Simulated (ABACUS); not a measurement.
The system is ErBi.

```
CELL_PARAMETERS angstrom
0.00000 3.09300 3.09300
3.09300 0.00000 3.09300
3.09300 3.09300 0.00000
ATOMIC_POSITIONS crystal
Bi 0.00000 0.00000 0.00000
Er 0.50000 0.50000 0.50000
```

```yaml
Program: ABACUS 3.10.1
Task: single point
Functional: PBE
Potentials_or_basis: PseudoDojo NC SR 0.4.1 PBE standard, lanthanides 3+ (f in core)
Cutoff: 898 eV
Density_cutoff: 3592 eV
Basis: plane waves
k_mesh: 8 × 8 × 8
Occupations: fermi-dirac, width 0.05 eV
Spin: collinear spin, ferromagnetic start
Starting_moments: "[1.0, 1.0] μB"
```

On this cell: largest force zero by symmetry; net moment 0.00 μB per cell; band gap on the k mesh none (metal or under the smearing width).

The same run follows on a disturbed copy (atoms moved at random, drawn with an rms of 0.05 Å):

```
CELL_PARAMETERS angstrom
0.00000 3.09300 3.09300
3.09300 0.00000 3.09300
3.09300 3.09300 0.00000
ATOMIC_POSITIONS crystal
Bi 0.00401 0.00269 0.99927
Er 0.50661 0.49447 0.48639
```

Problem. What does the disturbed cell give?

Solution. The energy (extrapolated to zero smearing) moves by +7.2 meV/atom; largest force 0.388 eV/Å; net moment 0.00 μB per cell; band gap on the k mesh none (metal or under the smearing width).

Forces in eV/Å, atoms in the order of the input:
```
Bi  -0.340 -0.164 -0.089
Er   0.340  0.164  0.089
```

Caveats: the magnetic or orbital state may not be the lowest; all typed moments are zero, and the program then starts from 1 μB on every atom; spin-orbit coupling is left out, which moves the levels of the heavy elements; the 4f electrons are frozen in the core as for a trivalent ion, so they carry no moment and show no levels; there are fewer bands than atomic start orbitals, so a level may be missed at k points of high symmetry (some runs).

Timing: of two timed runs behind this (PBE single point; inputs of 2 atoms), the shorter took 23 s of wall time and the longer 3.3 min, on 4 MPI ranks of Intel Xeon Platinum 8488C (Sapphire Rapids). Launch command: `OMP_NUM_THREADS=1 mpirun -np 4 abacus > log`. The hosts were shared with other jobs, which can slow a run.
